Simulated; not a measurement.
Input and command of a calculation (plane waves; scalar-relativistic PAW potentials unless the input names others):

```yaml
crystal:
  lattice:
    - [3.6017116232, 0.0, 0.0]
    - [0.0, 3.6017116232, 0.0]
    - [0.0, 0.0, 3.6017116232]
  atoms:
    - { symbol: Tl, position: [0.5, 0.5, 0.5] }
    - { symbol: S, position: [0.0, 0.0, 0.0] }
basis:
  ecutwfc: 500
  ecutrho_ratio: 0
kpoints:
  mp_grid: { grid: [12, 12, 12] }
hamiltonian:
  xc: r2scan
scf:
  occupations: { method: gaussian, width: 0.1 }
  max_iter: 100
output:
  forces: true
  eigenvalues: true
  stress: true
```

```bash
dft run input.yaml --threads 1 --pin off --max-ram 1331MiB --backend cpu --events-out ev --progress --plain --runs-dir out
```

Q: What will the program do with this input?

A: The program refuses it, because of a density cutoff too low for products of the waves, which reach up to 4 times the waves' cutoff (basis.ecutrho_ratio: not typed → 0). Without that key it is accepted.

Abridged log:
```
Error: invalid value for `basis.ecutrho_ratio`: must be in [1, 1024]; got 0
```